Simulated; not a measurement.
LiNbO3 and a variant

Base: a COD entry whose atoms were relaxed with PBE, the cell held.

```
Li Nb O
1.0
     2.60600    1.50457    4.78533
    -2.60600    1.50457    4.78533
     0.00000   -3.00915    4.78533
Li Nb O
2 2 6
Direct
  0.35648 0.35648 0.35648
  0.64352 0.64352 0.64352
  0.14395 0.14395 0.14395
  0.85605 0.85605 0.85605
  0.56181 0.95517 0.21626
  0.21626 0.56181 0.95517
  0.95517 0.21626 0.56181
  0.43819 0.04483 0.78374
  0.78374 0.43819 0.04483
  0.04483 0.78374 0.43819
```

Atom numbers follow the list; atoms alike are taken as one site, whose name carries the number of the first.

Computed with an electronic-structure code: DFT, PBE, plane waves and PAW, scalar-relativistic, 420 eV cutoff, Γ-centred 7×7×7 k-points, Fermi–Dirac smearing 0.02 eV.

Problem. Variant: z stretched by 3 %, ions relaxed. What happens to the gradients (10²¹ V/m²)?

Solution. 

```csv
site,atoms,V_zz base,η base,V_zz variant,η variant
Li,"1, 2",0.042,0.00,0.020,0.00
Nb,"3, 4",7.55,0.00,6.89,0.00
O,"5, 6, 7, 8, 9, …",1.89,0.74,1.99,0.67
```

The largest change of V_zz is on Nb, from 7.55 to 6.89. In per cent, |V_zz| changes by -9 on Nb, +5 on O (all sites that start above 0.5).

Without spin–orbit coupling (the program notes it for Nb) the gradients can shift by some per cent, and by up to a factor of two, as the program warns.

Time and hardware: of two timed runs behind this (inputs of 10 atoms), the shorter needed 14 s of wall time and the longer 17 s, on 4 threads of Intel Xeon Platinum 8488C (Sapphire Rapids). Launch command: `dft run input.yaml --threads 4 --pin off --max-ram 8192MiB --backend cpu --events-out ev --progress --plain --runs-dir out`. The hosts were shared, and the program was a development build.
